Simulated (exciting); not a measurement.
A run of exciting sodium:

Contents of input.xml:

```xml
<input>
  <title>GeSe</title>
  <structure speciespath="./" tshift="false">
    <crystal scale="1">
      <basevect>0.000000000000 5.307208242032 5.307208242032</basevect>
      <basevect>5.307208242032 0.000000000000 5.307208242032</basevect>
      <basevect>5.307208242032 5.307208242032 0.000000000000</basevect>
    </crystal>
    <species speciesfile="Se.xml" rmt="2">
      <atom coord="0.500000000000 0.500000000000 0.500000000000"/>
    </species>
    <species speciesfile="Ge.xml" rmt="2">
      <atom coord="0.000000000000 0.000000000000 0.000000000000"/>
    </species>
  </structure>
  <groundstate do="fromscratch" ngridk="8 8 8" rgkmax="9" gmaxvr="14" lmaxapw="10" lmaxmat="10" lmaxvr="8" xctype="GGA_PBE" stype="Fermi Dirac" swidth="0.00183747" nempty="10" ValenceRelativity="iora*" epsengy="1e-05" epspot="1e-05" maxscl="60" tforce="true" outputlevel="normal"/>
  <properties>
    <chargedensityplot>
      <plot3d>
        <box grid="20 20 20">
          <origin coord="0 0 0"/>
          <point coord="1 0 0"/>
          <point coord="0 1 0"/>
          <point coord="0 0 1"/>
        </box>
      </plot3d>
    </chargedensityplot>
    <elfplot>
      <plot3d>
        <box grid="20 20 20">
          <origin coord="0 0 0"/>
          <point coord="1 0 0"/>
          <point coord="0 1 0"/>
          <point coord="0 0 1"/>
        </box>
      </plot3d>
    </elfplot>
    <exccplot>
      <plot3d>
        <box grid="20 20 20">
          <origin coord="0 0 0"/>
          <point coord="1 0 0"/>
          <point coord="0 1 0"/>
          <point coord="0 0 1"/>
        </box>
      </plot3d>
    </exccplot>
  </properties>
</input>
```

Potentials or basis: all-electron LAPW+lo, shipped species files, valence relativity iora*.

Run with:

```console
$ OMP_NUM_THREADS=1 exciting_smp
```

Hardware: 1 thread of Arm Neoverse V1, on a shared host.

**Question.** How long does it take, and how much memory?

**Answer.** Wall time 2.9 min on 1 thread of Arm Neoverse V1 (shared host), peak memory 0.14 GiB. Counts: scf iterations 14, plane waves 477.
